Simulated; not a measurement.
Ta$_{2}$H, DFT, LDA, PAW with the program's default frozen-core files, scalar-relativistic, run on 1 thread of AMD EPYC (Zen 3) on a shared host.

Structure from Materials Project entry mp-24082 (possibly hypothetical), not relaxed further.

Command: `dft run input.yaml --threads 1 --pin off --max-ram 4096MiB --backend cpu --events-out ev --progress --plain --runs-dir out`

```yaml
crystal:
  lattice:
    - [1.7204951073, -2.3714690318, 0.0]
    - [1.7204951073, 2.3714690318, 0.0]
    - [0.0, 0.0, 4.75856939]
  atoms:
    - { symbol: Ta, position: [0.0, 0.5, 0.26456977] }
    - { symbol: Ta, position: [0.5, 0.0, 0.73543023] }
    - { symbol: H, position: [0.0, 0.0, 0.0] }
kpoints:
  mp_grid: { grid: [15, 15, 9] }
  band_path:
    path:
      - [0.0, 0.0, 0.0]
      - [-0.5, 0.5, 0.0]
      - [-0.3815866944, 0.6184133056, 0.0]
      - [0.3815866944, 0.3815866944, 0.0]
      - [0.0, 0.0, 0.0]
      - [0.0, 0.0, 0.5]
      - [0.3815866944, 0.3815866944, 0.5]
      - [-0.3815866944, 0.6184133056, 0.5]
      - [-0.5, 0.5, 0.5]
    npoints: 5
scf:
  occupations: { method: fermi_dirac, width: 0.03 }
hamiltonian:
  xc: lda
  pseudopotentials: { kind: paw }
output:
  forces: true
  stress: true
  eigenvalues: true
  efg: { contact_densities: true }
```

(1) How large is the problem that the program sets up?

(2) About how long does it take, and how much memory does it use?

(3) And the same cell and mesh by LAPW (all electrons), asked for forces, stress, eigenvalues and the same band path, on the same hardware?

## Answers

(1) 320 irreducible k-points, 761 plane waves at Γ, 18 bands.

(2) 52 s of wall time for 7 SCF iterations, with a peak of 0.55 GiB. Times on shared machines scatter by tens of per cent.

(3) 14 min, peak memory 1.3 GiB.
